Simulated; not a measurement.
CuAu under changes of volume

One of the cells (14.556 Å³/atom); the others are scaled copies at fixed shape and fractional positions:

```xyz
2
Lattice="2.8107 0.0000 0.0000 0.0000 2.8107 0.0000 0.0000 0.0000 3.6850" Properties=species:S:1:pos:R:3 pbc="T T T"
Au    0.0000    0.0000    0.0000
Cu    1.4054    1.4054    1.8425
```

* Program: an electronic-structure code
* Functional: r2SCAN
* Potentials or basis: all-electron LAPW, scalar-relativistic
* Cutoff: 271 eV (chosen from the basis error)
* Basis error allowed: 0.001 eV/atom
* k mesh: 9 × 9 × 7
* Occupations: fermi-dirac, width 0.05 eV
* Spin: no spin polarisation

| volume (Å³/atom) | energy over the lowest point (meV/atom) | pressure (GPa) |
| --- | --- | --- |
| 13.683 | 27.16 | 11.2 |
| 13.974 | 10.95 | 6.8 |
| 14.265 | 2.21 | 3.0 |
| 14.556 | 0.00 | -0.4 |
| 14.847 | ? | ? |
| 15.139 | 12.03 | -5.9 |
| 15.430 | 24.90 | -8.2 |

**Question.** What does the run at 14.847 Å³/atom give?

**Answer.** Energy over the lowest point 3.52 meV/atom; pressure -3.3 GPa.

Worked out: A Birch-Murnaghan fit of order 3 (a polynomial in V^(-2/3)) to the other rows has its minimum at 14.52 Å³/atom with B0 = V·E''(V) = 160 GPa and B' = 5.7 at fixed shape and positions, which overstates the stiffness. It gives 3.50 meV/atom at 14.847 Å³/atom, against the run's 3.52, and -dE/dV = -3.4 GPa, against -3.3.

Energies are extrapolated to zero smearing.

Run times: 7 timed runs behind this (r2SCAN single point; inputs of 2 atoms) needed 27 to 34 s of wall time each (median 31 s), on one thread of Arm Neoverse V2. Launch command: `dft run input.yaml --threads 1 --pin off --max-ram 3072MiB --backend cpu --events-out ev --progress --plain --runs-dir out`. The hosts were shared, and the program was a development build.
